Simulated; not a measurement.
Na3P with Ba replacing Na: gradients before and after relaxing the atoms

Start: a supercell of Na3P (space group P6_3/mmc) built from a COD entry, with all atoms left at the host's positions.

Space group P-62m (No. 189); a = 8.6256, c = 8.7970 Å, γ = 120.00°.

```csv
site,Wyckoff,site symmetry,x,y,z
Ba,1a,-62m,0.0000,0.0000,0.0000
Na2,2c,-6..,0.3333,0.6667,0.0000
Na4,1b,-62m,0.0000,0.0000,0.5000
Na5,2d,-6..,0.3333,0.6667,0.5000
Na7,6i,..m,0.3333,0.3333,0.3330
Na10,6i,..m,0.3333,0.0000,0.8330
P19,3f,m2m,0.3333,0.3333,0.0000
P22,3g,m2m,0.3333,0.0000,0.5000
```

One atom of each set is listed.

Method: Kohn–Sham DFT, PBE, plane waves and PAW, scalar-relativistic, collinear spin, 420 eV cutoff, Γ-centred 3×3×2 k-points, Fermi–Dirac smearing 0.01 eV. Start moments as typed (μB): 1 on each Ba, none on the rest.

The largest force at the start is 0.90 eV/Å. Relaxing the ions at fixed cell moves them by 0.247 Å at most (atom 12, Na) and 0.145 Å rms. End positions:

Ba (0.0000, 0.0000, 0.0000)
Na2 (0.3333, 0.6667, 0.0000)
Na4 (0.0000, 0.0000, 0.5000)
Na5 (0.3333, 0.6667, 0.5000)
Na7 (0.3201, 0.3201, 0.3318)
Na10 (0.3590, 0.0000, 0.8207)
P19 (0.3493, 0.3493, 0.0000)
P22 (0.3313, 0.0000, 0.5000)

```
site  moved (Å)                                            first shell before                                             first shell after  V_zz before (10²¹ V/m²)  η before
  Ba      0.000                                                 3 P at 2.88 Å                                                 3 P at 3.01 Å                     22.4      0.00
 Na2      0.000                                                 3 P at 2.88 Å                                                 3 P at 2.81 Å                     2.03      0.00
 Na4      0.000                                                 3 P at 2.88 Å                            3 P at 2.86 Å; also 6 Na at 3.13 Å                     1.79      0.00
 Na5      0.000                                                 3 P at 2.88 Å                                                 3 P at 2.88 Å                     2.10      0.00
 Na7      0.115  4 P at 2.93–3.23 Å, 1 Na at 2.94 Å; also 6 Na at 3.22–3.23 Å  4 P at 2.93–3.35 Å, 1 Na at 2.96 Å; also 6 Na at 3.08–3.29 Å                    -0.56      0.18
Na10      0.247  4 P at 2.93–3.23 Å, 1 Na at 2.94 Å; also 5 Na at 3.22–3.23 Å                  4 P at 2.83–3.44 Å; also 6 Na at 3.08–3.23 Å                    -0.86      0.37
 P19      0.138                          10 Na at 2.88–3.23 Å, 1 Ba at 2.88 Å                          10 Na at 2.81–3.44 Å, 1 Ba at 3.01 Å                    -3.71      0.12
 P22      0.018                                          11 Na at 2.88–3.23 Å                                          11 Na at 2.83–3.35 Å                     2.06      0.08
```

(1) How do the gradients change?

Answers

(1) 

```json
{"site": "Ba", "V_zz after": "22.5", "η after": "0.00", "change of V_zz": "+0.19"}
{"site": "Na2", "V_zz after": "2.28", "η after": "0.00", "change of V_zz": "+0.25"}
{"site": "Na4", "V_zz after": "1.84", "η after": "0.00", "change of V_zz": "+0.05"}
{"site": "Na5", "V_zz after": "2.08", "η after": "0.00", "change of V_zz": "-0.02"}
{"site": "Na7", "V_zz after": "-0.64", "η after": "0.67", "change of V_zz": "-0.08"}
{"site": "Na10", "V_zz after": "-1.62", "η after": "0.11", "change of V_zz": "-0.76"}
{"site": "P19", "V_zz after": "-3.97", "η after": "0.32", "change of V_zz": "-0.26"}
{"site": "P22", "V_zz after": "1.46", "η after": "0.14", "change of V_zz": "-0.60"}
```

The largest change of V_zz is on Na10, from -0.86 to -1.62. In per cent, |V_zz| changes by +1 on Ba, -1 to +12 on Na, -29 to +7 on P (all sites that start above 2). Where |V_zz| stays above 0.1 and the axes keep their order, η moves most on P19, from 0.12 to 0.32. On P22, Na10, Na7 V_xx and V_yy change places (or their axes turn by over 50°), so the two values of η hide a larger change.

The defect repeats with the cell of 24 atoms, so it feels its images: sites between two images don't show the values beside a lone defect, and zeros or small values of η there can come from the images' arrangement. Na and P carry a gradient in the pure host already, so the values there aren't the defect's effect alone. The defect cell has no gap above 0.1 eV on its mesh, so the values can hang on the smearing and the k-mesh. Without spin–orbit coupling (the program notes it for Ba) the gradients can shift by some per cent, and by up to a factor of two, as the program warns. The run lost most of its start moments on Ba; a state with other moments may lie lower.
Before: The neighbours have not yet relaxed around the defect (largest force 0.90 eV/Å), so a real crystal will differ.
After: The relaxation keeps the site symmetry -62m of the start, so the impurity can't leave its site; a distortion that would localise the partly filled state isn't explored.

Run times: of two timed runs behind this (inputs of 24 atoms), the shorter needed 2.1 min of wall time and the longer 4 min, on one thread of Intel Xeon. Launch command: `dft run input.yaml --threads 1 --pin off --max-ram 3072MiB --backend cpu --events-out ev --progress --plain --runs-dir out`. The machines were shared, and the program was a development build.
